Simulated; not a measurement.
Strain and the gap of HgF2 (Fm-3m)

A 3-atom cell of HgF2 started from a crystallographic database, relaxed with r2SCAN+rVV10. The symmetry is Fm-3m (No. 225, cubic); conventional cell a = 5.520 Å, 14.02 Å³ an atom. Hg has 8 F at 2.39 Å; F has 4 Hg at 2.39 Å.

The axes x, y and z are those of this cell:
```yaml
crystal:
  lattice:
    - [0.00000, 2.76010, 2.76010]
    - [2.76010, 0.00000, 2.76010]
    - [2.76010, 2.76010, 0.00000]
  atoms:
    - { symbol: Hg, position: [0.00000, 0.00000, 0.00000] }
    - { symbol: F, position: [0.25000, 0.25000, 0.25000] }
    - { symbol: F, position: [0.75000, 0.75000, 0.75000] }
```

Unstrained: The HSE06 gap is direct at Γ: 2.901 eV. Meshes: HSE06 6×6×6. Strains are changes of length per length, and xy shears are angles. After each strain the atoms were relaxed again with r2SCAN+rVV10 within the symmetry that the strain leaves, so tilts or polar shifts that break it weren't tested; points keep the names that they have in the unstrained zone. No spin polarisation and no zero-point or thermal motion.

Changes of the least gap in eV (an overlap counts as a negative gap):
```tsv
strain	volume change (%)	space group	HSE06
xy shear, engineering strain (angle) -5.04 %	-0.1	Immm	-0.101
uniaxial -1.3 % along x	-1.3	I4/mmm	-0.012
biaxial -0.43 % in x and y, z held	-0.9	I4/mmm	-0.007
uniaxial -5.92 % along z	-5.9	I4/mmm	-0.072
```

Xy shear, engineering strain (angle) -5.04 %. HSE06: the gap goes from 2.901 to 2.800 eV (-0.101 eV); with HSE06 the top three valence levels at Γ, degenerate before, become 1+1+1 from the top over 237 meV.

Uniaxial -1.3 % along x, other directions held. HSE06: the gap goes from 2.901 to 2.889 eV (-0.012 eV); with HSE06 the top three valence levels at Γ, degenerate before, become 2+1 from the top over 38 meV.

Biaxial -0.43 % in x and y, z held. HSE06: the gap goes from 2.901 to 2.894 eV (-0.007 eV); with HSE06 the top three valence levels at Γ, degenerate before, become 1+2 from the top over 12 meV.

Uniaxial -5.92 % along z, other directions held. HSE06: the gap goes from 2.901 to 2.829 eV (-0.072 eV); with HSE06 the top three valence levels at Γ, degenerate before, become 2+1 from the top over 193 meV.

Spin-orbit coupling is left out; in compounds of Pb, Bi, Tl or Hg it can lower a gap by up to about 1 eV, split its edges or invert the bands.

The meshes of the hybrids are coarse, so their gaps aren't converged to the digits shown.

The splittings at Γ are without spin-orbit coupling, which regroups them where it is of like size or larger.

Run times: 5 timed runs behind this (HSE06 single point; inputs of 3 atoms) took 22 to 32 s of wall time each (median 26 s), on 4 threads of Arm Neoverse V2. Launch command: `dft run input.yaml --threads 4 --pin off --max-ram 4608MiB --backend cpu --events-out ev --progress --plain --runs-dir out`. The hosts were shared with other jobs. The program was a development build.
